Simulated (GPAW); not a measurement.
SnS, 4 atoms in the cell. The structure is orthorhombic, space group Cmcm (No. 63). Conventional cell: a = 4.148 Å, b = 11.480 Å, c = 4.177 Å, α = 90.00°, β = 90.00°, γ = 90.00°. Around Sn (site symmetry m2m) lie 5 S at 2.63 to 2.96 Å. S (site symmetry m2m) is surrounded by 5 Sn at 2.63 to 2.96 Å. Measurements of this composition are mostly on another form, of space group No. 62.

* Program: GPAW 26.7.0
* Task: dielectric tensor
* Functional: PBE
* Potentials or basis: GPAW PAW data sets (gpaw-data 1.2.1)
* Cutoff: 450 eV
* Basis: pw
* k mesh: 6 × 6 × 5
* Occupations: fermi-dirac, width 0.001 eV
* Spin: no spin polarisation
* Response ecut: 80 eV
* Maxiter: 150
* Response k mesh: 9 × 9 × 8
* Response bands: 60
* Kernels: ["RPA", "LR0.1", "ALDA"]
* Coarser k mesh: 6 × 6 × 6

Potentials or basis: GPAW PAW data sets (gpaw-data 1.2.1), pw.

Run with:

```sh
$ OMP_NUM_THREADS=1 python run.py
```

Hardware: 1 thread of Intel(R) Xeon(R) 6975P-C (Granite Rapids), with other jobs on the host.

Task: How long does it take, and how much memory?

Result: It took 13 min on 1 thread of Intel(R) Xeon(R) 6975P-C (Granite Rapids), with other jobs on the host, peak memory 2.3 GiB. Counts: scf iterations 40, plane waves 2171, bands 33, k points 55.
